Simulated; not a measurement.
ZrGeS:

```xyz
6
Lattice="3.6260 0.0000 0.0000 0.0000 3.6260 0.0000 0.0000 0.0000 8.0190" Properties=species:S:1:pos:R:3 pbc="T T T"
Zr    1.8130    0.0000    5.8058
Zr    0.0000    1.8130    2.2132
Ge    1.8130    1.8130    0.0000
Ge    0.0000    0.0000    0.0000
S     1.8130    0.0000    3.0312
S     0.0000    1.8130    4.9878
```

Base run:

* Program: an electronic-structure code
* Functional: LDA
* Potentials or basis: built-in PAW
* Cutoff: 420 eV (not typed: the program's choice for these potentials)
* k mesh: 7 × 7 × 4
* Occupations: fermi-dirac, width 0.05 eV
* Spin: no spin polarisation

Its results: band gap on the k mesh none (metal or under the smearing width); pressure -4.9 GPa; largest force 0.126 eV/Å.

**Question.** The run is repeated on the same cell with these changes: functional from LDA to r2SCAN; cutoff from 420 eV (not typed: the program's choice for these potentials) to 500 eV (not typed: the program's choice for these potentials). What comes out?

**Answer.** Band gap on the k mesh none (metal or under the smearing width); pressure 1.8 GPa; largest force 0.100 eV/Å.

Caveats: the PAW data sets come from PBE, with cores solved anew for the run's functional, which leaves a small shift of forces and pressure; the density of states is complete only up to the lowest level of the last band computed.

Cost: of two timed runs behind this (inputs of 6 atoms), the shorter needed 12 s of wall time and the longer 22 s, on 2 threads of Intel Xeon Platinum 8259CL (Skylake/Cascade Lake). Launch command: `dft run input.yaml --threads 2 --pin off --max-ram 5632MiB --backend cpu --events-out ev --progress --plain --runs-dir out`. The hosts were shared, and the program was a development build.
